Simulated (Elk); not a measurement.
## Find the missing element

Cell vectors (Å):

```
0.0000 3.0400 3.0400
3.0400 0.0000 3.0400
3.0400 3.0400 0.0000
```

```csv
atom,a,b,c
Y,0.5000,0.5000,0.5000
X,0.0000,0.0000,0.0000
```

These are results of PBEsol, all-electron APW+lo in Elk 11.2.3 with local patches, scalar-relativistic, not measurements. k mesh 8×8×8, Fermi-Dirac smearing of 0.027 eV, RKmax 7.5, momentum cutoff 8 bohr⁻¹.

Directional Compton profiles J(p) of the electrons in bands (cores left out) of a crystal in the impulse approximation, Kohn-Sham momentum density, no correlation correction, a cell; Cartesian axes as in the cell vectors.

| Property | Result |
| --- | --- |
| Directions | 100, 110, 111 |

```
momentum (bohr⁻¹)  profile first (bohr)
                0                 10.82
             0.25                 10.26
              0.5                 9.095
             0.75                   6.3
                1                  4.64
             1.25                  3.09
              1.5                 2.499
             1.75                 1.995
                2                 1.643
             2.25                 1.375
              2.5                 1.139
             2.75                 0.928
                3                 0.748
             3.25                  0.61
              3.5                 0.476
             3.75                 0.377
                4                 0.293
```

Problem. All X atoms are one element. Which one was computed?

Solution. Te; the crystal is YTe (Fm-3m).

Known limits: an audit marked the listed cell as up to 0.3 per cent off later refinements; this read-out of Elk was held against a second program or published values on a few crystals only; momentum cutoff trims the tails of tight shells; anisotropy of a metal carries mesh noise.

Run time: the Elk run behind this (2 atoms in its input, one SCF iteration) took 75 s of wall time on one thread of Arm Neoverse V2. Command: `OMP_NUM_THREADS=1 elk`. The host was shared, so the time is rough.
